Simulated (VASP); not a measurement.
# BiSe: single point with PBE

BiSe:

```
Bi Se
1.0
     0.00000    2.99500    2.99500
     2.99500    0.00000    2.99500
     2.99500    2.99500    0.00000
Bi Se
1 1
Cartesian
  0.0000 0.0000 0.0000
  2.9950 2.9950 2.9950
```

Measurements of this composition are mostly on another form, of space group No. 164.

- Program: VASP 6.6.1
- Task: single point
- Functional: PBE
- Potentials or basis: VASP PAW PBE potentials, release 64 (Bi_d, Se)
- Cutoff: 520 eV
- k mesh: 8 × 8 × 8
- Occupations: fermi-dirac, width 0.05 eV
- Spin: no spin polarisation
- Further INCAR settings: ALGO = Normal; EDIFF = 1e-07; NBANDS = 18

```
Pressure               : 5.8 GPa
Band gap on the k mesh : none (metal or under the smearing width)
```

Levels at points of the mesh, in eV from the Fermi level:
```
           k point  band 8  band 9  band 10  band 11  band 12  band 13
(0.00, 0.00, 0.00)   -3.19   -3.19    -3.19     2.78     2.78     2.78
(0.50, 0.00, 0.00)   -2.65   -2.65    -1.60    -1.35    -0.36    -0.36
(0.50, 0.50, 0.00)   -6.64   -4.75    -4.75     2.33     4.01     4.01
```

Run time: 36 s on 1 thread of Intel(R) Xeon(R) Platinum 8488C (Sapphire Rapids), with other jobs on the host, peak memory 0.19 GiB.

Caveat: spin-orbit coupling is left out, which moves the levels of the heavy elements.
